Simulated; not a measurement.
SiC (F-43m), a sublattice moved along a line

Computed with DFT PBE, scalar-relativistic, plane waves, PAW. Cutoff 420 eV, Γ-centred 10×10×10 k-points, Gaussian smearing of 0.05 eV. No spin polarisation. Energies are free energies at this smearing, counted from the undisturbed cell; pressure is positive in compression.

The starting cell (relaxed at this level):

```xyz
2
Lattice="0.0000 2.1899 2.1899 2.1899 0.0000 2.1899 2.1899 2.1899 0.0000" Properties=species:S:1:pos:R:3 pbc="T T T"
Si    0.0000    0.0000    0.0000
C     3.2848    3.2848    3.2848
```

Every Si atom is moved by x along the Cartesian unit vector (-0.577, -0.577, -0.577); the cell and all other atoms stay fixed.

```csv
x (Å),ΔE (meV/cell)
-0.1000,80.7
-0.0750,47.1
-0.0500,21.7
-0.0250,5.6
0.0000,0.0
0.0250,6.0
0.0500,24.9
0.0750,57.8
0.0875,80.1
0.1000,106.3
```

Q: Predict the force along x on the moved atoms (eV/Å) at each point.

A:
| x (Å) | force along x on the moved atoms (eV/Å) |
| --- | --- |
| -0.1000 | 1.50 |
| -0.0750 | 1.19 |
| -0.0500 | 0.84 |
| -0.0250 | 0.44 |
| 0.0000 | 0.00 |
| 0.0250 | -0.49 |
| 0.0500 | -1.03 |
| 0.0750 | -1.62 |
| 0.0875 | -1.94 |
| 0.1000 | -2.27 |

Time and hardware: 10 of the runs behind this (PBE single point; inputs of 2 atoms) needed 0.98 to 2.9 s of wall time each (median 2 s), on one thread of Arm Neoverse V2. Launch command: `dft run input.yaml --threads 1 --pin off --max-ram 2560MiB --backend cpu --events-out ev --progress --plain --runs-dir out`. The hosts were shared with other jobs. The program was a development build.
